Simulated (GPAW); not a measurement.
A run of GPAW 26.7.0 is set up as follows.

Contents of run.py:

```python
from ase import Atoms
from ase.filters import FrechetCellFilter
from ase.io import write
from ase.optimize import BFGS
from gpaw import GPAW, PW, setup_paths

setup_paths.insert(0, '.')

atoms = Atoms(['Ti', 'Si'],
              cell=[[1.816178, -2.117624, 0.0],
                    [1.816178, 2.117624, 0.0],
                    [0.0, 0.0, 3.803934]],
              scaled_positions=[[0.5, 0.5, 0.0],
                                [0.0, 0.0, 0.5]],
              pbc=True)

calc = GPAW(mode=PW(600),
            xc='PBEsol',
            kpts={'size': (8, 8, 6), 'gamma': True},
            occupations={'name': 'fermi-dirac', 'width': 0.05},
            nbands=18,
            convergence={'density': 1e-05, 'forces': 0.0001},
            maxiter=150,
            txt='gpaw.txt')
atoms.calc = calc
opt = BFGS(FrechetCellFilter(atoms), trajectory='relax.traj', logfile='-')
done = opt.run(fmax=0.02, steps=60)
calc.write('gs.gpw')
write('result.traj', atoms)
print('Converged:', done)
print('Cell:', atoms.cell.cellpar().round(4))
print('Volume:', round(atoms.get_volume(), 4))
print(atoms.get_scaled_positions().round(5))
```

Potentials or basis: PAW data sets generated in the run's folder for this functional, pw.

Run with:

```console
$ gpaw-setup -f PBEsol Si Ti
$ OMP_NUM_THREADS=1 python run.py
```

(1) Predict the space group after relaxing (to 0.05 Å).

(2) Predict the relaxed volume.

(3) What does it give for the band gap on the k mesh?

Answers

(1) Cmmm (No. 65).

(2) 14.11 Å³/atom.

(3) none (metal or under the smearing width).

Caveat: the real-space grid changes only in steps as the cell moves.

The PBEsol cell relaxation behind this (2 atoms in its input) took 98 s (wall time) on one thread of Arm Neoverse V2. The host was shared, so the time is rough.
